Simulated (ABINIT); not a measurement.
Input of an ABINIT 10.8.3 (patched build) run:

run.abi

```
# Pseudopotentials
pp_dirpath "./"
pseudos "Te_ONCV_PBE-1.2.upf, Mg_ONCV_PBE-1.2.upf"

# Structure
acell 3*1.0
rprim
     8.5415620833     0.0000000000     0.0000000000
    -4.2707810417     7.3972097521     0.0000000000
     0.0000000000     0.0000000000    13.8516924935
ntypat 2
znucl 52 12
natom 4
typat 1 1 2 2
xcart
     2.2600000002     1.3048116082     6.4870500000
    -0.0000000002     2.6096232169     2.8220500000
     2.2600000002     1.3048116082     3.6650000000
    -0.0000000002     2.6096232169     0.0000000000 Angstrom

# Plane-wave basis
ecut 42.0

# k points
kptopt 1
ngkpt 7 7 4
nshiftk 1
shiftk 0.0 0.0 0.0

# Exchange and correlation
ixc 11

# Bands and occupations
nband 32
occopt 3
tsmear 0.05 eV

# SCF cycle
nstep 100
tolvrs 1.0e-10

# Output
iomode 3
prtwf 0
prteig 0
prtebands 0
prtvol 2
prtden 1
prtvha 1
prtvclmb 1
prtpot 1
prtelf 1
```

Potentials or basis: SG15 NC PBE v1.2.

Command:

```bash
$ abinit run.abi > log 2>&1
```

(1) Predict the band gap on the k mesh.

(2) Predict the largest force.

(3) What does it give for the pressure?

## Answers

(1) 2.55 eV, direct.

(2) 0.240 eV/Å.

(3) 2.4 GPa.

Caveat: spin-orbit coupling is left out, which moves the levels of the heavy elements.

Cost: the PBE single point behind this (4 atoms in its input) took 8.8 min (wall time) on one thread of Intel Xeon Platinum 8259CL (Skylake/Cascade Lake). The host was shared with other jobs.
